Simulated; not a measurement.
Runs of the program on MgSe. The structure is cubic, space group Fm-3m (No. 225). The conventional cell has a = 5.451 Å, b = 5.451 Å, c = 5.451 Å, α = 90.00°, β = 90.00°, γ = 90.00°. Se (site symmetry m-3m) is surrounded by 6 Mg at 2.73 Å. Mg (site symmetry m-3m) has 6 Se at 2.73 Å as nearest neighbours.

| task | level | potentials or basis | k mesh | cutoff (eV) | basis error allowed | mesh quality | gap on the mesh (eV) | pressure (GPa) |
| --- | --- | --- | --- | --- | --- | --- | --- | --- |
| single point | PBE0 | all-electron PAW datasets made for the crystal | 6 × 6 × 6 | 200 | - | not flagged | 3.37 | 0.6 |
| band structure | r2SCAN | all-electron LAPW, scalar-relativistic | 8 × 8 × 8 | 192 | 0.001 eV/atom | not flagged | 2.50 | (a) |
| single point | HSE06 | all-electron PAW datasets made for the crystal | 6 × 6 × 6 | 200 | - | not flagged | 2.67 | (b) |
| single point | HSE06 | all-electron PAW datasets made for the crystal | 4 × 4 × 4 | 200 | - | coarse | 2.67 | 0.9 |

Alike in all rows: no spin polarisation; cell as given; smearing fermi-dirac 0.05 eV.

**Question.** Estimate the missing entries.

**Answer.** (a) 0.8; (b) 0.5.

Caveats: some runs use coarse meshes.

A k mesh can miss the band edges, and the runs leave out spin-orbit coupling on Se.

The runs don't all hold the same shells in valence.

Runs at the PBE level aren't shown here.

Wall time of the runs with 2 atoms in the input: r2SCAN band structure, 2.7 s; HSE06 single point (2 runs), 5.8 to 66 s each; PBE0 single point, 53 s. They ran on one thread of AMD EPYC 7R43 (Zen 3) or AMD EPYC 9R45 (Zen 5). The times give a sense of scale, and aren't a controlled comparison. The hosts were shared with other jobs. The program was a development build.
